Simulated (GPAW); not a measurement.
Runs of GPAW 26.7.0 on BAs. Symmetry: F-43m, No. 216, cubic system. Conventional cell: a = 4.777 Å, b = 4.777 Å, c = 4.777 Å, α = 90.00°, β = 90.00°, γ = 90.00°. As (site symmetry -43m) has 4 B at 2.07 Å as nearest neighbours. B (site symmetry -43m) has 4 As at 2.07 Å as nearest neighbours. 

| task | level | cell | band path | band points | optimizer | fmax | max steps | gap on the mesh (eV) | pressure (GPa) | relaxed volume (Å³/atom) |
| --- | --- | --- | --- | --- | --- | --- | --- | --- | --- | --- |
| band structure | LDA | as given | GXWKGLUWLK,UX | 100 | - | - | - | 1.13 | -3.4 | - |
| relaxation of cell and atoms | RPBE | relaxed to 5 GPa | - | - | LBFGS | 0.02 eV/Å | 60 | 1.22 | 5.0 | - |
| band structure | RPBE | as given | GXWKGLUWLK,UX | 100 | - | - | - | 1.21 | (a) | - |
| relaxation of cell and atoms | RPBE+D4 | relaxed | - | - | BFGS | 0.01 eV/Å | 40 | 1.18 | 0.0 | 13.22 |
| relaxation of cell and atoms | revPBE+D3(BJ) | relaxed | - | - | BFGS | 0.05 eV/Å | 40 | 1.18 | 0.0 | (b) |

Alike in all rows: potentials or basis the program's PAW data sets (release 1.2.1) made for this functional, pw; no spin polarisation; k mesh 10 × 10 × 10; cutoff (eV) 800; smearing fermi-dirac 0.05 eV.

Task: Estimate the missing entries.

Result: (a) 6.0; (b) 13.38.

Caveats: the real-space grid changes only in steps as the cell moves (some runs).

A k mesh can miss the band edges, and the runs leave out spin-orbit coupling on As.

Runs at the PBE level aren't shown here.

Wall time of the runs with 2 atoms in the input: RPBE band structure, 18 s; LDA band structure, 19 s; RPBE cell relaxation, 20 s; revPBE+D3(BJ) cell relaxation, 20 s; RPBE+D4 cell relaxation, 57 s. They ran on one thread of Intel Xeon 6975P-C (Granite Rapids). The times give a sense of scale, and aren't a controlled comparison. The hosts were shared with other jobs, which can slow a run.
